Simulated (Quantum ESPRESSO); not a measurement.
# LaSe (Pm-3m) in Quantum ESPRESSO: equation of state

Aim: energy against volume of LaSe in PBE, for its equilibrium volume and stiffness.

Everything below comes from runs of Quantum ESPRESSO 7.5. Logs are shortened: lines on timing, memory, paths and dates and some standing lists are left out, and cuts for length are marked.

### Step 1. The structure

Symmetry: Pm-3m, No. 221, cubic system. The conventional cell has a = 3.714 Å, b = 3.714 Å, c = 3.714 Å, α = 90.00°, β = 90.00°, γ = 90.00°. La (site symmetry m-3m) has 8 Se at 3.22 Å as nearest neighbours. Around Se (site symmetry m-3m) lie 8 La at 3.22 Å.

The cell comes from a database or a generator and needn't be the stable form of this composition.

### Step 2. Single point, PBE, 24.07 Å³/atom

The input, pw.in:

```
&CONTROL
  calculation = 'scf'
  prefix = 'pwscf'
  outdir = './tmp'
  pseudo_dir = './pseudo'
  tprnfor = .true.
  tstress = .true.
  disk_io = 'nowf'
/
&SYSTEM
  ibrav = 0
  nat = 2
  ntyp = 2
  ecutwfc = 55
  ecutrho = 440
  nbnd = 15
  occupations = 'smearing'
  smearing = 'fd'
  degauss = 0.00367493
/
&ELECTRONS
  conv_thr = 4d-10
  electron_maxstep = 120
  mixing_beta = 0.5
/
ATOMIC_SPECIES
La   138.9055 La.paw.z_11.atompaw.wentzcovitch.v1.2.upf
Se    78.9710 Se_pbe_v1.uspp.F.UPF
CELL_PARAMETERS angstrom
   3.6377694224    0.0000000000    0.0000000000
   0.0000000000    3.6377694224    0.0000000000
   0.0000000000    0.0000000000    3.6377694224
ATOMIC_POSITIONS crystal
La     0.0000000000    0.0000000000    0.0000000000
Se     0.5000000000    0.5000000000    0.5000000000
K_POINTS automatic
7 7 7 0 0 0
```

Potentials or basis: SSSP 1.3 efficiency PBE.

Started as:

```sh
OMP_NUM_THREADS=1 pw.x -in pw.in > pw.out
```

pw.out:

```text
This program is part of the open-source Quantum ESPRESSO suite
     for quantum simulation of materials; please cite
         "P. Giannozzi et al., J. Phys.:Condens. Matter 21 395502 (2009);
         "P. Giannozzi et al., J. Phys.:Condens. Matter 29 465901 (2017);
         "P. Giannozzi et al., J. Chem. Phys. 152 154105 (2020);
     in publications or presentations arising from this work. More details at

     file La.paw.z_11.atompaw.wentzcovitch.v1.2.upf: wavefunction(s)  6S 0P 5D 0D 4F 0F renormalized
     Message from routine setup:
     using ibrav=0 with symmetry is DISCOURAGED, use correct ibrav instead

     G-vector sticks info
     --------------------
     sticks:   dense  smooth     PW     G-vecs:    dense   smooth      PW
     Sum        1649     829    241                50685    17845    2945

     Using Slab Decomposition

     bravais-lattice index     =            0
     lattice parameter (alat)  =       6.8744  a.u.
     unit-cell volume          =     324.8644 (a.u.)^3
     number of atoms/cell      =            2
     number of atomic types    =            2
     number of electrons       =        17.00
     number of Kohn-Sham states=           15
     kinetic-energy cutoff     =      55.0000  Ry
     charge density cutoff     =     440.0000  Ry
     scf convergence threshold =      4.0E-10
     mixing beta               =       0.5000
     number of iterations used =            8  plain     mixing
     Exchange-correlation= SLA  PW   PBE  PBE
                           (   1   4   3   4   0   0   0)

     celldm(1)=   6.874388  celldm(2)=   0.000000  celldm(3)=   0.000000
     celldm(4)=   0.000000  celldm(5)=   0.000000  celldm(6)=   0.000000

     crystal axes: (cart. coord. in units of alat)
               a(1) = (   1.000000   0.000000   0.000000 )
               a(2) = (   0.000000   1.000000   0.000000 )
               a(3) = (   0.000000   0.000000   1.000000 )

     reciprocal axes: (cart. coord. in units 2 pi/alat)
               b(1) = (  1.000000  0.000000  0.000000 )
               b(2) = (  0.000000  1.000000  0.000000 )
               b(3) = (  0.000000  0.000000  1.000000 )

     PseudoPot. # 1 for La read from file:
     La.paw.z_11.atompaw.wentzcovitch.v1.2.upf
     Pseudo is Projector augmented-wave + core cor, Zval = 11.0
     Generated using ATOMPAW code
     Shape of augmentation charge: BESSEL
     Using radial grid of 1101 points,  8 beta functions with:
                l(1) =   0
                l(2) =   0
                l(3) =   1
                l(4) =   1
                l(5) =   2
                l(6) =   2
                l(7) =   3
                l(8) =   3
     Q(r) pseudized with 0 coefficients

     PseudoPot. # 2 for Se read from file:
     Se_pbe_v1.uspp.F.UPF
     Pseudo is Ultrasoft + core correction, Zval =  6.0
     Generated by new atomic code, or converted to UPF format
     Using radial grid of  877 points,  6 beta functions with:
                l(1) =   0
                l(2) =   0
                l(3) =   1
                l(4) =   1
                l(5) =   2
                l(6) =   2
     Q(r) pseudized with  8 coefficients,  rinner =    1.300   1.300   1.300
                                                       1.300   1.300

     atomic species   valence    mass     pseudopotential
     La               11.00   138.90550     La( 1.00)
     Se                6.00    78.97100     Se( 1.00)

     48 Sym. Ops., with inversion, found

   Cartesian axes

     site n.     atom                  positions (alat units)
         1        La     tau(   1) = (   0.0000000   0.0000000   0.0000000  )
         2        Se     tau(   2) = (   0.5000000   0.5000000   0.5000000  )

     number of k points=    20  Fermi-Dirac smearing, width (Ry)=  0.0037
                       cart. coord. in units 2pi/alat
        k(    1) = (   0.0000000   0.0000000   0.0000000), wk =   0.0058309
        k(    2) = (   0.0000000   0.0000000   0.1428571), wk =   0.0349854
        k(    3) = (   0.0000000   0.0000000   0.2857143), wk =   0.0349854
        k(    4) = (   0.0000000   0.0000000   0.4285714), wk =   0.0349854
        k(    5) = (   0.0000000   0.1428571   0.1428571), wk =   0.0699708
        k(    6) = (   0.0000000   0.1428571   0.2857143), wk =   0.1399417
[... 12 lines left out ...]
        k(   19) = (   0.2857143   0.4285714   0.4285714), wk =   0.1399417
        k(   20) = (   0.4285714   0.4285714   0.4285714), wk =   0.0466472

     Dense  grid:    50685 G-vectors     FFT dimensions: (  45,  45,  45)

     Smooth grid:    17845 G-vectors     FFT dimensions: (  36,  36,  36)

     Initial potential from superposition of free atoms

     starting charge      16.9914, renormalised to      17.0000

     negative rho (up, down):  3.803E-05 0.000E+00
     Starting wfcs are   36 randomized atomic wfcs

     Self-consistent Calculation

     iteration #  1     ecut=    55.00 Ry     beta= 0.50
     Davidson diagonalization with overlap
     ethr =  1.00E-02,  avg # of iterations =  1.7

     Threshold (ethr) on eigenvalues was too large:
     Diagonalizing with lowered threshold

     Davidson diagonalization with overlap
     ethr =  3.99E-05,  avg # of iterations =  7.3

     negative rho (up, down):  5.570E-05 0.000E+00

     total energy              =    -502.08437621 Ry
     estimated scf accuracy    <       0.00537524 Ry

     iteration #  2     ecut=    55.00 Ry     beta= 0.50
     Davidson diagonalization with overlap
     ethr =  3.16E-05,  avg # of iterations =  2.0

     negative rho (up, down):  7.716E-05 0.000E+00

     total energy              =    -502.08533794 Ry
     estimated scf accuracy    <       0.00084413 Ry

     iteration #  3     ecut=    55.00 Ry     beta= 0.50
     Davidson diagonalization with overlap
     ethr =  4.97E-06,  avg # of iterations =  4.6

     negative rho (up, down):  9.651E-05 0.000E+00

     total energy              =    -502.08552989 Ry
     estimated scf accuracy    <       0.00012944 Ry

     iteration #  4     ecut=    55.00 Ry     beta= 0.50
     Davidson diagonalization with overlap
     ethr =  7.61E-07,  avg # of iterations =  6.2

     negative rho (up, down):  1.061E-04 0.000E+00

     total energy              =    -502.08557164 Ry
     estimated scf accuracy    <       0.00002266 Ry

     iteration #  5     ecut=    55.00 Ry     beta= 0.50
     Davidson diagonalization with overlap
     ethr =  1.33E-07,  avg # of iterations =  6.9

     negative rho (up, down):  1.059E-04 0.000E+00

     total energy              =    -502.08558380 Ry
     estimated scf accuracy    <       0.00002319 Ry

     iteration #  6     ecut=    55.00 Ry     beta= 0.50
     Davidson diagonalization with overlap
     ethr =  1.33E-07,  avg # of iterations =  4.5

     negative rho (up, down):  1.090E-04 0.000E+00

     total energy              =    -502.08559283 Ry
     estimated scf accuracy    <       0.00000567 Ry

     iteration #  7     ecut=    55.00 Ry     beta= 0.50
     Davidson diagonalization with overlap
     ethr =  3.34E-08,  avg # of iterations =  4.0

     negative rho (up, down):  1.098E-04 0.000E+00

     total energy              =    -502.08559484 Ry
     estimated scf accuracy    <       0.00000008 Ry

     iteration #  8     ecut=    55.00 Ry     beta= 0.50
     Davidson diagonalization with overlap
     c_bands:  4 eigenvalues not converged
     c_bands:  3 eigenvalues not converged
     c_bands:  1 eigenvalues not converged
     c_bands:  3 eigenvalues not converged
     c_bands:  2 eigenvalues not converged
     ethr =  4.78E-10,  avg # of iterations = 16.9

     negative rho (up, down):  1.103E-04 0.000E+00

     total energy              =    -502.08559590 Ry
     estimated scf accuracy    <       0.00000003 Ry

     iteration #  9     ecut=    55.00 Ry     beta= 0.50
     Davidson diagonalization with overlap
     ethr =  1.68E-10,  avg # of iterations =  4.3

     negative rho (up, down):  1.104E-04 0.000E+00

     total energy              =    -502.08559590 Ry
     estimated scf accuracy    <       0.00000004 Ry

     iteration # 10     ecut=    55.00 Ry     beta= 0.50
     Davidson diagonalization with overlap
     ethr =  1.68E-10,  avg # of iterations =  1.8

     negative rho (up, down):  1.106E-04 0.000E+00

     total energy              =    -502.08559589 Ry
     estimated scf accuracy    <       0.00000001 Ry

     iteration # 11     ecut=    55.00 Ry     beta= 0.50
     Davidson diagonalization with overlap
     ethr =  6.31E-11,  avg # of iterations =  6.0

     negative rho (up, down):  1.106E-04 0.000E+00

     End of self-consistent calculation

          k = 0.0000 0.0000 0.0000 (  2205 PWs)   bands (ev):

   -19.9913  -3.3231  -3.3231  -3.3231  -1.1029  11.0661  11.0661  11.0661
    11.5028  11.5028  14.8338  14.8338  14.8338  15.1182  15.5233

          k = 0.0000 0.0000 0.1429 (  2232 PWs)   bands (ev):

   -19.9716  -3.7067  -3.2968  -3.2968  -0.7470   9.8414  10.8906  10.8906
    11.6493  12.4768  14.7592  14.8262  14.8262  15.0823  15.4092

          k = 0.0000 0.0000 0.2857 (  2252 PWs)   bands (ev):

   -19.9268  -4.3553  -3.2368  -3.2368  -0.1135   8.3087  10.5004  10.5004
    12.0471  13.9330  14.5218  14.8262  14.8262  15.0114  15.3039

          k = 0.0000 0.0000 0.4286 (  2240 PWs)   bands (ev):

   -19.8904  -4.7746  -3.1876  -3.1876   0.3527   7.3199  10.1956  10.1956
    12.5032  14.1876  14.6488  14.8412  14.8413  14.9619  15.2896

          k = 0.0000 0.1429 0.1429 (  2225 PWs)   bands (ev):

   -19.9522  -3.7754  -3.5131  -3.2717  -0.5001   9.5623  10.2104  10.7936
    12.1794  12.9317  14.6658  14.8146  14.8481  15.0501  15.3004

          k = 0.0000 0.1429 0.2857 (  2250 PWs)   bands (ev):

   -19.9081  -4.2904  -3.4925  -3.2145  -0.0620   8.4124  10.0355  10.5489
    12.5716  14.0531  14.5180  14.8083  14.8130  14.9942  15.2155

          k = 0.0000 0.1429 0.4286 (  2228 PWs)   bands (ev):

   -19.8722  -4.6826  -3.4147  -3.1676   0.2381   7.6354   9.8814  10.3328
    12.8326  14.4397  14.6522  14.7400  14.8332  14.9497  15.2379

          k = 0.0000 0.2857 0.2857 (  2246 PWs)   bands (ev):

   -19.8655  -4.2158  -3.9101  -3.1636  -0.0264   8.4433   9.5894  10.6405
    13.1692  14.3202  14.3721  14.7688  14.9582  14.9609  15.0637

          k = 0.0000 0.2857 0.4286 (  2230 PWs)   bands (ev):

   -19.8309  -4.4548  -3.8809  -3.1222  -0.0607   8.3472   9.4504  10.6880
    13.1181  14.4958  14.6994  14.7921  14.8512  14.9077  15.1377
[... 26 lines left out ...]
          k = 0.1429 0.2857 0.4286 (  2232 PWs)   bands (ev):

   -19.8133  -4.3876  -3.8465  -3.3268  -0.0524   8.3674   8.9169  10.4084
    13.5025  14.3954  14.6780  14.8219  14.9977  15.0292  15.1878

          k = 0.1429 0.4286 0.4286 (  2255 PWs)   bands (ev):

   -19.7801  -4.2122  -4.1623  -3.2800  -0.2633   8.6217   8.8240  10.1392
    13.1984  14.7262  14.7680  14.9036  15.0758  15.1492  15.1786

          k = 0.2857 0.2857 0.2857 (  2250 PWs)   bands (ev):

   -19.8067  -4.0442  -3.7899  -3.7899  -0.0192   8.6291   8.6291   9.4999
    14.3364  14.3772  14.3772  15.0527  15.0527  15.0650  15.2056

          k = 0.2857 0.2857 0.4286 (  2237 PWs)   bands (ev):

   -19.7735  -4.2277  -3.7995  -3.7204  -0.0501   8.1753   8.2437   9.5431
    14.2525  14.4659  14.7592  15.0726  15.1266  15.1598  15.2158

          k = 0.2857 0.4286 0.4286 (  2260 PWs)   bands (ev):

   -19.7412  -4.1004  -4.0672  -3.6891  -0.0676   7.9003   8.0146   8.7464
    14.4471  14.8074  14.8211  15.1443  15.1490  15.1730  15.2166

          k = 0.4286 0.4286 0.4286 (  2263 PWs)   bands (ev):

   -19.7096  -4.0118  -3.9880  -3.9880   0.1051   7.4735   7.4735   7.7907
    14.8590  14.8590  14.8608  15.1673  15.1857  15.1998  15.1998

     the Fermi energy is    13.1172 ev

!    total energy              =    -502.08559590 Ry
     estimated scf accuracy    <          1.4E-11 Ry
     smearing contrib. (-TS)   =      -0.00124611 Ry
     internal energy E=F+TS    =    -502.08434979 Ry

     The total energy is F=E-TS. E is the sum of the following terms:
     one-electron contribution =       7.96777893 Ry
     hartree contribution      =       6.85910303 Ry
     xc contribution           =     -43.10907113 Ry
     ewald contribution        =     -80.19786770 Ry
     one-center paw contrib.   =    -393.60429293 Ry

     convergence has been achieved in  11 iterations

     negative rho (up, down):  1.106E-04 0.000E+00

     Forces acting on atoms (cartesian axes, Ry/au):

     atom    1 type  1   force =     0.00000000    0.00000000    0.00000000
     atom    2 type  2   force =     0.00000000    0.00000000    0.00000000

     Total force =     0.000000     Total SCF correction =     0.000000

     Computing stress (Cartesian axis) and pressure

     negative rho (up, down):  1.106E-04 0.000E+00
          total   stress  (Ry/bohr**3)                   (kbar)     P=       49.55
   0.00033680   0.00000000   0.00000000           49.55        0.00        0.00
   0.00000000   0.00033680   0.00000000            0.00       49.55        0.00
   0.00000000   0.00000000   0.00033680            0.00        0.00       49.55

=------------------------------------------------------------------------------=
   JOB DONE.
=------------------------------------------------------------------------------=
```

It took 56 s on 1 thread of Arm Neoverse V1, shared host; peak memory 0.52 GiB.

Results:

```
Free energy            : -6831.2225 eV
Pressure               : 5.0 GPa
Band gap on the k mesh : none (metal or under the smearing width)
```

### Step 3. Single point, PBE, 24.58 Å³/atom

Changes to pw.in since step 2:

```diff
@@ -29,5 +29,5 @@
 CELL_PARAMETERS angstrom
-   3.6377694224    0.0000000000    0.0000000000
-   0.0000000000    3.6377694224    0.0000000000
-   0.0000000000    0.0000000000    3.6377694224
+   3.6633883610    0.0000000000    0.0000000000
+   0.0000000000    3.6633883610    0.0000000000
+   0.0000000000    0.0000000000    3.6633883610
 ATOMIC_POSITIONS crystal
```

Potentials or basis: SSSP 1.3 efficiency PBE.

Started as:

```sh
OMP_NUM_THREADS=1 pw.x -in pw.in > pw.out
```

Wall time 64 s (1 thread of Arm Neoverse V1, shared host); peak memory 0.53 GiB.

It converged, with:

| Quantity | Value |
| --- | --- |
| Free energy | -6831.2484 eV |
| Pressure | 3.2 GPa |
| Band gap on the k mesh | none (metal or under the smearing width) |

### Step 4. Single point, PBE, 25.09 Å³/atom

Changes to pw.in since step 3:

```diff
@@ -29,5 +29,5 @@
 CELL_PARAMETERS angstrom
-   3.6633883610    0.0000000000    0.0000000000
-   0.0000000000    3.6633883610    0.0000000000
-   0.0000000000    0.0000000000    3.6633883610
+   3.6886539067    0.0000000000    0.0000000000
+   0.0000000000    3.6886539067    0.0000000000
+   0.0000000000    0.0000000000    3.6886539067
 ATOMIC_POSITIONS crystal
```

Started as:

```sh
OMP_NUM_THREADS=1 pw.x -in pw.in > pw.out
```

Run time: 86 s. Hardware: 1 thread of Arm Neoverse V1, shared host; peak memory 0.54 GiB.

Results (log left out):

```
Free energy            : -6831.2635 eV
Pressure               : 1.6 GPa
Band gap on the k mesh : none (metal or under the smearing width)
```

### Step 5. Single point, PBE, 25.61 Å³/atom

Changes to pw.in since step 4:

```diff
@@ -29,5 +29,5 @@
 CELL_PARAMETERS angstrom
-   3.6886539067    0.0000000000    0.0000000000
-   0.0000000000    3.6886539067    0.0000000000
-   0.0000000000    0.0000000000    3.6886539067
+   3.7135780000    0.0000000000    0.0000000000
+   0.0000000000    3.7135780000    0.0000000000
+   0.0000000000    0.0000000000    3.7135780000
 ATOMIC_POSITIONS crystal
```

Started as:

```sh
OMP_NUM_THREADS=1 pw.x -in pw.in > pw.out
```

Run time: 1.7 min. Hardware: 1 thread of Arm Neoverse V1, shared host; peak memory 0.55 GiB.

The run converged. Its results:

```yaml
Free_energy: -6831.2688 eV
Pressure: 0.1 GPa
Band_gap_on_the_k_mesh: none (metal or under the smearing width)
```

### Step 6. Single point, PBE, 26.12 Å³/atom

Changes to pw.in since step 5:

```diff
@@ -29,5 +29,5 @@
 CELL_PARAMETERS angstrom
-   3.7135780000    0.0000000000    0.0000000000
-   0.0000000000    3.7135780000    0.0000000000
-   0.0000000000    0.0000000000    3.7135780000
+   3.7381719485    0.0000000000    0.0000000000
+   0.0000000000    3.7381719485    0.0000000000
+   0.0000000000    0.0000000000    3.7381719485
 ATOMIC_POSITIONS crystal
```

Potentials or basis: SSSP 1.3 efficiency PBE.

Started as:

```sh
OMP_NUM_THREADS=1 pw.x -in pw.in > pw.out
```

Run time: 77 s. Hardware: 1 thread of Arm Neoverse V1, shared host; peak memory 0.56 GiB.

The run converged. Its results:

```yaml
Free_energy: -6831.2653 eV
Pressure: -1.2 GPa
Band_gap_on_the_k_mesh: none (metal or under the smearing width)
```

### Step 7. Single point, PBE, 26.63 Å³/atom

Changes to pw.in since step 6:

```diff
@@ -29,5 +29,5 @@
 CELL_PARAMETERS angstrom
-   3.7381719485    0.0000000000    0.0000000000
-   0.0000000000    3.7381719485    0.0000000000
-   0.0000000000    0.0000000000    3.7381719485
+   3.7624464725    0.0000000000    0.0000000000
+   0.0000000000    3.7624464725    0.0000000000
+   0.0000000000    0.0000000000    3.7624464725
 ATOMIC_POSITIONS crystal
```

Started as:

```sh
OMP_NUM_THREADS=1 pw.x -in pw.in > pw.out
```

It took 85 s on 1 thread of Arm Neoverse V1, shared host; peak memory 0.57 GiB.

It converged, with:

```yaml
Free_energy: -6831.2539 eV
Pressure: -2.4 GPa
Band_gap_on_the_k_mesh: none (metal or under the smearing width)
```

### Step 8. Single point, PBE, 27.14 Å³/atom

Changes to pw.in since step 7:

```diff
@@ -29,5 +29,5 @@
 CELL_PARAMETERS angstrom
-   3.7624464725    0.0000000000    0.0000000000
-   0.0000000000    3.7624464725    0.0000000000
-   0.0000000000    0.0000000000    3.7624464725
+   3.7864117459    0.0000000000    0.0000000000
+   0.0000000000    3.7864117459    0.0000000000
+   0.0000000000    0.0000000000    3.7864117459
 ATOMIC_POSITIONS crystal
```

Started as:

```sh
OMP_NUM_THREADS=1 pw.x -in pw.in > pw.out
```

Wall time 2.2 min (1 thread of Arm Neoverse V1, shared host); peak memory 0.58 GiB.

The run converged. Its results:

```yaml
Free_energy: -6831.2355 eV
Pressure: -3.4 GPa
Band_gap_on_the_k_mesh: none (metal or under the smearing width)
```

### Step 9. Equation of state, PBE

Potentials or basis: SSSP 1.3 efficiency PBE.

No new run: the results of the series are fitted here.

Results:

- Equilibrium volume: 25.65 Å³/atom
- Bulk modulus: 68 GPa
- Pressure derivative of the bulk modulus: 4.3

Energy against volume, from the lowest point:
```
volume (Å³/atom)  energy (meV/atom)
          24.070              23.11
          24.582              10.16
          25.094               2.64
          25.606               0.00
          26.118               1.74
          26.631               7.41
          27.143              16.63
```

Spin-orbit coupling is left out, which matters for the levels of La.
